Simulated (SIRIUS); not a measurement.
Au: equation of state with LDA

The system is Au.

```
Au
1.0
    -1.65727    1.65727    1.65727
     1.65727   -1.65727    1.65727
     1.65727    1.65727   -1.65727
Au
1
Direct
  0.00000 0.00000 0.00000
```

This isn't the form of Au at room conditions, which is fcc.

```
Program                                     : SIRIUS 7.12.0
Task                                        : equation of state
Functional                                  : LDA
Potentials or basis                         : all-electron FP-LAPW
Cutoff                                      : 169 eV
Basis                                       : apw+lo standard
k mesh                                      : 11 × 11 × 11
Occupations                                 : fermi-dirac, width 0.05 eV
Spin                                        : no spin polarisation
Muffin tin radii                            : Au 2.61 bohr
Basis cutoff (gk_cutoff)                    : 3.52 1/bohr
Cutoff of density and potential (pw_cutoff) : 20 1/bohr
lmax of the basis                           : 11
lmax of density and potential               : 8
Valence relativity                          : iora
Core states                                 : Au 1s2s2p3s3p3d4s4p4d
Local orbitals (radial functions)           : Au 17
Smallest sphere radius times basis cutoff   : 9.19
```

The equilibrium volume is 16.62 Å³/atom (rough: see the caveat) and the bulk modulus is 185 GPa (rough).

Energy against volume, from the lowest point:
| volume (Å³/atom) | energy (meV/atom) |
| --- | --- |
| 17.115 | 0.00 |
| 17.479 | 15.10 |
| 17.843 | 36.40 |
| 18.207 | 63.76 |
| 18.571 | 95.87 |
| 18.935 | 132.12 |
| 19.299 | 172.05 |

All runs of the series together: 4.9 min on 1 thread of Arm Neoverse V1 (shared host).

Caveat: the minimum lies near or beyond the end of the volumes run. The run has no spin-orbit coupling, so splittings on Au are missing.
